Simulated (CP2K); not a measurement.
Crystal: Si2Ni.

```
Ni Si
1.0
     3.82262    0.00000    0.00000
     1.91131    3.31049    0.00000
     1.91131    1.10350    3.12116
Ni Si
1 2
Cartesian
  0.0000 0.0000 0.0000
  5.7339 3.3105 2.3409
  1.9113 1.1035 0.7803
```

Base run:

- Program: CP2K 2026.2
- Functional: PBE
- Potentials or basis: GTH_POTENTIALS Ni GTH-PBE-q18; POTENTIAL_UZH Si GTH-PBE-q4; TZVP-MOLOPT-SR-GTH, TZVP-MOLOPT-PBE-GTH basis
- Density cutoff: 8163 eV
- k mesh: 9 × 9 × 9
- Occupations: fermi-dirac, width 0.05 eV
- Spin: collinear spin, ferromagnetic start
- Starting moments: [1.0, 0.0, 0.0] μB

Its results: pressure 3.9 GPa.

Problem. The run is repeated on the same cell with these changes: functional from PBE to PBEsol; occupations from fermi-dirac, width 0.05 eV to fermi-dirac, width 0.01 eV. What comes out?

Solution. Pressure 0.6 GPa.

Caveats: the basis of atomic orbitals isn't converged, which shifts pressures, moduli and gaps; the potentials were made for another functional, which shifts forces and pressure (some runs).

Wall times with 3 atoms in the input: PBE single point, 2.5 min on 2 threads; PBEsol band structure, 3.1 min on one thread. They ran on Arm Neoverse V2. The times give a sense of scale, and aren't a controlled comparison. The hosts were shared with other jobs.
